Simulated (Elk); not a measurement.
**CdSe under changes of volume**

One of the cells (28.942 Å³/atom); the others are scaled copies at fixed shape and fractional positions:

```
Cd Se
1.0
     0.00000    3.07027    3.07027
     3.07027    0.00000    3.07027
     3.07027    3.07027    0.00000
Cd Se
1 1
Direct
  0.00000 0.00000 0.00000
  0.25000 0.25000 0.25000
```

Measurements of this composition are mostly on another form, of space group No. 186.

| Property | Result |
| --- | --- |
| Program | Elk 11.2.3 (patched build) |
| Functional | PBE |
| Potentials or basis | APW+lo converged |
| rgkmax | 10 |
| k mesh | 8 × 8 × 8 |
| Occupations | fermi-dirac, width 0.05 eV |
| Spin | no spin polarisation |

| volume (Å³/atom) | energy over the lowest point (meV/atom) | gap on the mesh (eV) |
| --- | --- | --- |
| 27.206 | ? | ? |
| 27.784 | 20.30 | 0.63 |
| 28.363 | 9.57 | 0.59 |
| 28.942 | 2.96 | 0.55 |
| 29.521 | 0.00 | 0.51 |
| 30.100 | 0.36 | 0.47 |
| 30.679 | 3.65 | 0.43 |

Q: What does the run at 27.206 Å³/atom give?

A: Energy over the lowest point 35.64 meV/atom; gap on the mesh 0.67 eV.

Worked out: A Birch-Murnaghan fit of order 3 (a polynomial in V^(-2/3)) to the other rows has its minimum at 29.74 Å³/atom with B0 = V·E''(V) = 45 GPa and B' = 4.7. It gives 35.59 meV/atom at 27.206 Å³/atom, against the run's 35.64. A straight line through the other rows of the gap, of slope -2.02 eV per unit of ln V (its deformation potential), extrapolates to 0.67 eV, against the run's 0.67.

Energies are extrapolated to zero smearing.

Caveats: some core charge leaks from the spheres.

Spin-orbit coupling on Cd, Se is left out.

Time and hardware: 7 timed runs behind this (PBE equation of state; inputs of 2 atoms) needed 94 s to 2 min of wall time each (median 1.7 min), on 4 threads of Arm Neoverse V1. Launch command: `OMP_NUM_THREADS=4 elk`. The hosts were shared with other jobs.
